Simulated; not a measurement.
## Deforming NaTiS$_{2}$

```xyz
4
Lattice="1.7345 1.0014 6.8600 -1.7345 1.0014 6.8600 0.0000 -2.0028 6.8600" Properties=species:S:1:pos:R:3 pbc="T T T"
Na    0.0000    0.0000   10.2900
Ti    0.0000    0.0000    0.0000
S     0.0000    0.0000    5.6389
S     0.0000    0.0000   14.9411
```

Atom numbers follow the list: Na1, Ti2, S3, S4.

The geometry is COD entry 1538532, unchecked; take it as a test cell.

Spin polarisation is left out, and whether a magnetic state lies lower isn't shown here.

Method: DFT, LDA, all-electron LAPW, scalar-relativistic.

Sampling and basis: a Γ-centred 11×11×11 k mesh, Fermi–Dirac smearing of 0.08 eV, basis error target 1 meV/atom, no spin polarisation.

The unchanged cell is at 5.81 GPa.

In a metal, stresses and small energies carry noise from the k mesh.

x, y and z are the Cartesian axes of the cell as listed; fractional coordinates follow a strain, and an engineering shear is twice the off-diagonal strain component.

Q: With this change (equal xy, yz and zx engineering shear strains of -2 %), what becomes of the energy and stress and forces?

A: Energy change +7 meV/atom; stress change (xx, yy, zz, yz, xz, xy) 1.00, -0.56, 0.16, 1.51, 2.26, 1.92 GPa, compression positive; change of the force on S3 (-0.399, -0.265, -0.021) eV/Å.

With equal xy, yz and zx engineering shear strains of -1 %: energy change +2 meV/atom; stress change (xx, yy, zz, yz, xz, xy) 0.43, -0.32, 0.04, 0.74, 1.11, 0.94 GPa, compression positive; change of the force on S3 (-0.195, -0.130, -0.005) eV/Å.

Q: With this change (equal xy, yz and zx engineering shear strains of +1 %), what becomes of the energy and stress and forces?

A: Energy change +2 meV/atom; stress change (xx, yy, zz, yz, xz, xy) -0.29, 0.40, 0.04, -0.71, -1.06, -0.90 GPa, compression positive; change of the force on S3 (0.187, 0.125, -0.005) eV/Å.

Q: With this change (equal xy, yz and zx engineering shear strains of +2 %), what becomes of the energy and stress and forces?

A: Energy change +6 meV/atom; stress change (xx, yy, zz, yz, xz, xy) -0.45, 0.88, 0.15, -1.40, -2.09, -1.77 GPa, compression positive; change of the force on S3 (0.367, 0.244, -0.021) eV/Å.

Cost: 5 timed runs behind this (inputs of 4 atoms) took 2.1 to 6 min of wall time each (median 5.9 min), on one thread of Arm Neoverse V1 or Arm Neoverse V2. Launch command: `dft run input.yaml --threads 1 --pin off --max-ram 4096MiB --backend cpu --events-out ev --progress --plain --runs-dir out`. The hosts were shared with other jobs. The program was a development build.
